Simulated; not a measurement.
Molecular dynamics of Mg$_{7}$O$_{8}$

The input (input.yaml):

```yaml
crystal:
  lattice:
    - [0.0, 3.93, 3.93]
    - [3.93, 0.0, 3.93]
    - [3.93, 3.93, 0.0]
  atoms:
    - { symbol: Mg, position: [0.00906379, 0.00491104, -0.00466526] }
    - { symbol: O, position: [0.32037786, 0.16768854, 0.31908665] }
    - { symbol: Mg, position: [-0.03677959, -0.00697033, 0.64062362] }
    - { symbol: O, position: [0.31966334, 0.27397639, 0.85235674] }
    - { symbol: Mg, position: [0.01060648, 0.50540645, 0.02243249] }
    - { symbol: O, position: [0.27313805, 0.85843634, 0.20307623] }
    - { symbol: Mg, position: [0.0286512, 0.53265345, 0.5134042] }
    - { symbol: O, position: [0.31666878, 0.84507023, 0.85309097] }
    - { symbol: Mg, position: [0.57230948, 0.00103374, 0.01099034] }
    - { symbol: O, position: [0.89067108, 0.1805258, 0.29200457] }
    - { symbol: Mg, position: [0.56336968, 0.03348968, 0.57105102] }
    - { symbol: O, position: [0.84855084, 0.26025322, 0.85402749] }
    - { symbol: O, position: [0.85716256, 0.761383, 0.26230129] }
    - { symbol: Mg, position: [0.57292837, 0.59011412, 0.61367222] }
    - { symbol: O, position: [0.83385788, 0.79073897, 0.83608441] }
basis:
  ecutwfc: 420.0
kpoints:
  mp_grid: { grid: [2, 2, 2] }
hamiltonian:
  xc: pbe
scf:
  occupations: { method: fermi_dirac, width: 0.05 }
  lower_state_search: "off"
md:
  timestep: 1
  n_steps: 240
  ensemble: nvt_langevin
  temperature: 2400.0
  initial_velocities: maxwell_boltzmann
  seed: 491388
  friction: 0.02
```

Launched with:

```bash
$ dft run input.yaml --threads 1 --pin off --max-ram 3072MiB --backend cpu --events-out ev --progress --plain --runs-dir out
```

It goes on from the last frame of an earlier run, with new velocities.

Output, in part (step lines):

```
md step     0: t =     0.00 fs  T =  2240.0 K  F+E_penalty+E_count = -17984.53235884 eV  E_kin = 4.343136 eV  (11 SCF iters)
md step     1: t =     1.00 fs  T =  2762.4 K  F+E_penalty+E_count = -17985.96037704 eV  E_kin = 5.355986 eV  (11 SCF iters)
md step     2: t =     2.00 fs  T =  4190.9 K  F+E_penalty+E_count = -17989.03285579 eV  E_kin = 8.125642 eV  (12 SCF iters)
md step     3: t =     3.00 fs  T =  6458.9 K  F+E_penalty+E_count = -17992.64010045 eV  E_kin = 12.523125 eV  (12 SCF iters)
md step     4: t =     4.00 fs  T =  7944.1 K  F+E_penalty+E_count = -17995.99935570 eV  E_kin = 15.402744 eV  (12 SCF iters)
md step     5: t =     5.00 fs  T =  9188.3 K  F+E_penalty+E_count = -17998.81332901 eV  E_kin = 17.815260 eV  (9 SCF iters)
md step     6: t =     6.00 fs  T =  9967.0 K  F+E_penalty+E_count = -18000.97860702 eV  E_kin = 19.325094 eV  (10 SCF iters)
md step     7: t =     7.00 fs  T =  9856.0 K  F+E_penalty+E_count = -18002.50201766 eV  E_kin = 19.109881 eV  (13 SCF iters)
[... lines left out ...]
md step   239: t =   239.00 fs  T =  2404.9 K  F+E_penalty+E_count = -18010.65008998 eV  E_kin = 4.662833 eV  (9 SCF iters)
md step   240: t =   240.00 fs  T =  2776.3 K  F+E_penalty+E_count = -18010.73121399 eV  E_kin = 5.382984 eV  (13 SCF iters)
```

The steps, from the saved trajectory:

```csv
time (fs),T (K),potential energy less start (eV)
0.0,2240,0.000
8.0,9566,-18.947
16.0,9559,-21.502
24.0,6397,-19.663
32.0,5673,-20.342
40.0,4771,-20.136
48.0,4503,-18.882
56.0,5992,-23.936
64.0,4941,-23.180
72.0,4869,-25.512
80.0,3513,-24.268
88.0,3562,-25.017
96.0,3184,-25.982
104.0,3819,-25.992
112.0,3267,-26.081
120.0,3237,-26.426
128.0,2985,-26.142
136.0,3475,-25.173
144.0,2466,-22.938
152.0,3261,-25.212
160.0,3907,-27.154
168.0,4811,-28.962
176.0,4419,-27.339
184.0,2917,-24.857
192.0,2165,-23.560
200.0,4581,-27.853
208.0,3449,-25.415
216.0,2366,-24.369
224.0,3406,-26.358
232.0,2752,-26.874
240.0,2776,-26.199
```

All steps were run. The mean temperature of the second half is 38 % above the set value. The start is strongly strained: it lies 1.9 eV per atom above the lowest frames. A run of 0.24 ps of so small a system gives no equilibrium averages. Limits of this set-up: coarse k mesh.

Mean squared displacements from the first frame to the last, about the centre of mass: Mg 0.35 Å², O 0.29 Å².

Last frame:

```xyz
15
Lattice="0.0000 3.9300 3.9300 3.9300 0.0000 3.9300 3.9300 3.9300 0.0000" Properties=species:S:1:pos:R:3
Mg 0.578 0.744 0.470
O 2.417 3.067 2.679
Mg 2.378 2.715 1.020
O 4.460 4.886 2.784
Mg 2.434 1.139 2.828
O 4.514 2.861 4.653
Mg 4.557 2.808 2.589
O 6.348 4.547 4.711
Mg 0.228 2.899 2.392
O 2.358 4.870 5.042
Mg 2.451 4.826 2.653
O 4.780 6.525 4.761
O 4.506 4.872 6.535
Mg 4.229 4.653 4.733
O 6.338 6.627 6.831
```

The run took 12 min on 1 CPU thread of a shared host.
